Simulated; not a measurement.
CdAg₃: do energies and stresses tell the same story?

Theory: DFT r2SCAN, scalar-relativistic, plane waves, PAW.

Cutoff 500 eV; k points 10×10×10 on the computed 4-atom cell (Γ-centred); Gaussian smearing, width 0.10 eV; no spin polarisation.

Relaxed cell: Pm-3m, a = 4.156 Å, b = 4.156 Å, c = 4.156 Å, α = 90.00°, β = 90.00°, γ = 90.00°, 4 atoms in the primitive cell. Whether it is the stable form of this composition wasn't checked.

Energies at zero smearing and pressures from the stress tensor, at volumes with shape and atoms relaxed:
```
V (Å³/atom) E − E(first) (meV/atom) P (GPa)
     16.865                     0.00     7.09
     17.403                   -17.06     3.19
     17.941                   -22.21     0.00
     18.479                   -17.62    -2.61
     19.017                    -5.08    -4.74
```

Q: Check P = −dE/dV between neighbouring volumes, and get the bulk modulus from the pressures alone.

A: With 1 eV/Å³ = 160.2 GPa:
| middle V (Å³/atom) | −ΔE/ΔV (GPa) | mean P (GPa) |
| --- | --- | --- |
| 17.134 | 5.079 | 5.139 |
| 17.672 | 1.533 | 1.594 |
| 18.210 | -1.368 | -1.308 |
| 18.748 | -3.732 | -3.674 |

The two differ by 0.06 GPa at most. The mean of two end pressures misses the average over a step by about ΔV² P″/12, up to 0.06 GPa here; with that taken off 0.02 GPa remains. Around V = 17.941 Å³/atom, the two neighbours give B = −V ΔP/ΔV = 17.941 × 5.80 / 1.076 = 96.7 GPa, against B0 = 96.4 GPa from the Birch–Murnaghan fit of the energies.

Wall-clock times with 4 atoms in the input, where recorded: r2SCAN single point (5 runs), 9.2 to 35 s each; r2SCAN cell relaxation, 42 s. They ran on one thread (processor not recorded). Launch command: `dft run input.yaml --threads 1 --pin off --max-ram 2560MiB --backend cpu --events-out ev --progress --plain --runs-dir out`. The times give a sense of scale, and aren't a controlled comparison. The program was a development build.
